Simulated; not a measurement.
The cell is K₄HgAs₂ (started from an entry of an open crystallographic database); cell and atoms were relaxed with r2SCAN. Space group R-3m (No. 166), trigonal; conventional cell a = 5.753 Å, c = 27.890 Å, 38.07 Å³ an atom. K has 3 As at 3.45 Å; K has 4 As at 3.30–3.48 Å; Hg has 2 As at 2.49 Å; As has 1 Hg at 2.49 Å and 7 K at 3.30–3.48 Å.

```cif
data_structure
_symmetry_space_group_name_H-M 'R-3m:H'
_symmetry_Int_Tables_number 166
_cell_length_a 5.7531
_cell_length_b 5.7531
_cell_length_c 27.8900
_cell_angle_alpha 90.000
_cell_angle_beta 90.000
_cell_angle_gamma 120.000
_cell_volume 799.44
loop_
_atom_site_label
_atom_site_type_symbol
_atom_site_symmetry_multiplicity
_atom_site_Wyckoff_symbol
_atom_site_fract_x
_atom_site_fract_y
_atom_site_fract_z
_atom_site_occupancy
K1 K 6 c 0.33333 0.66667 0.05529 1
K2 K 6 c 0.00000 0.00000 0.20734 1
Hg1 Hg 3 a 0.00000 0.00000 0.00000 1
As1 As 6 c 0.00000 0.00000 0.08919 1
```

3 runs of a PAW code on this cell differ in the functional (and in the settings that go with it). Levels are in eV from each run's valence top; v1 is the last filled band, c1 the first empty one.

Run A, mean stress +0.6 GPa (compression positive):
```tsv
point	v4	v3	v2	v1	c1	c2
Γ	-0.69	-0.69	-0.07	-0.07	0.77	2.93
T	-0.66	-0.66	-0.11	-0.11	1.88	2.05
H₂	-1.15	-0.98	-0.44	-0.33	1.84	1.84
L	-1.01	-0.61	-0.60	-0.05	1.43	2.22
S₀	-1.09	-0.98	-0.48	-0.31	1.78	1.88
F	-1.03	-0.73	-0.62	0.00	1.71	2.27
```

Run B, mean stress +0.2 GPa (compression positive):
```tsv
point	v4	v3	v2	v1	c1	c2
Γ	-0.75	-0.75	-0.07	-0.07	1.36	3.61
T	-0.72	-0.72	-0.10	-0.10	2.52	2.65
H₂	-1.24	-1.03	-0.47	-0.34	2.42	2.42
L	-1.01	-0.67	-0.65	-0.06	1.97	2.90
S₀	-1.19	-1.01	-0.51	-0.33	2.36	2.46
F	-1.05	-0.78	-0.69	0.00	2.28	2.88
```

Run C, mean stress +0.2 GPa (compression positive):
```tsv
point	v4	v3	v2	v1	c1	c2
Γ	-0.77	-0.77	-0.07	-0.07	1.98	4.27
T	-0.74	-0.74	-0.10	-0.10	3.16	3.31
H₂	-1.28	-1.05	-0.48	-0.35	3.09	3.09
L	-1.00	-0.69	-0.67	-0.07	2.62	3.57
S₀	-1.23	-1.02	-0.53	-0.34	3.02	3.14
F	-1.05	-0.81	-0.72	0.00	2.95	3.53
```

**Question.** Match the runs to PBE, HSE06, PBE0.

**Answer.** A is PBE, B is HSE06, C is PBE0. In order of the gap: PBE 0.77, HSE06 1.36, PBE0 1.98 eV.

Calculated for a static, non-magnetic cell.

Spin-orbit coupling is left out; in compounds of Pb, Bi, Tl or Hg it can lower a gap by up to about 1 eV, split its edges or invert the bands.

The stress of a hybrid is loosely converged in these runs.

Wall times with 7 atoms in the input: PBE band structure, 16 s on 2 threads; PBE relaxation, 46 s on 2 threads; PBE0 single point, 71 s on one NVIDIA H100 GPU, with 2 threads; r2SCAN relaxation, 75 s on 2 threads; HSE06 single point, 1.8 min on one NVIDIA H100 GPU, with 2 threads. They ran on 2 threads of AMD EPYC 7R13 (Zen 3), plus one NVIDIA H100 GPU for 2 of the runs. The times give a sense of scale, and aren't a controlled comparison. The hosts were shared, so the times are rough. The program was a development build.
